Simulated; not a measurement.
Runs of the program on ZrO2. The typed cell holds 9 atoms: a = 5.421 Å, b = 5.426 Å, c = 5.743 Å, α = 107.33°, β = 107.32°, γ = 110.93°. The cell comes from a database or a generator and needn't be the stable form of this composition.

| task | level | U | cell | k mesh | cutoff (eV) | hubbard projectors | double counting | gap on the mesh (eV) | pressure (GPa) | largest force (eV/Å) |
| --- | --- | --- | --- | --- | --- | --- | --- | --- | --- | --- |
| density of states | r2SCAN+U | Zr d U = 5 eV | as given | 5 × 5 × 5 | 500 | ortho-atomic (the default) | fll (the default) | 5.64 | (b) | 0.15 |
| density of states | r2SCAN+U | Zr d U = 6 eV | as given | 5 × 5 × 5 | 500 | ortho-atomic (the default) | fll (the default) | (a) | 5.7 | 0.20 |
| relaxation of cell and atoms | BLYP | - | relaxed | 6 × 6 × 6 | 420 | - | - | 3.97 | 0.0 | 0.01 |
| density of states | r2SCAN+U | Zr d U = 8 eV | as given | 5 × 5 × 5 | 500 | ortho-atomic (the default) | fll (the default) | (c) | 8.0 | 0.29 |

Alike in all rows: potentials or basis built-in PAW; no spin polarisation; smearing fermi-dirac 0.05 eV.

Q: Estimate the missing entries.

A: (a) 5.68; (b) 4.6; (c) 5.67.

Caveats: the PAW data sets come from PBE, with cores solved anew for the run's functional, which leaves a small shift of forces and pressure; odd divisions of the mesh miss points on the zone boundary, where band edges often lie, so the gap on the mesh can be too wide (some runs); the density of states is complete only up to the lowest level of the last band computed (some runs); the plane-wave basis is chosen anew once the cell has moved, so the energies of steps on either side of that aren't comparable (some runs).

A k mesh can miss the band edges, and the runs leave out spin-orbit coupling on Zr.

Runs at the PBE level aren't shown here.

Cost: 4 timed runs behind this (inputs of 9 atoms) took 64 s to 2.3 min of wall time each, on 4 threads of Arm Neoverse N1. For example: BLYP cell relaxation, 2.3 min. Launch command: `dft run input.yaml --threads 4 --pin off --max-ram 11264MiB --backend cpu --events-out ev --progress --plain --runs-dir out`. The hosts were shared with other jobs. The program was a development build.
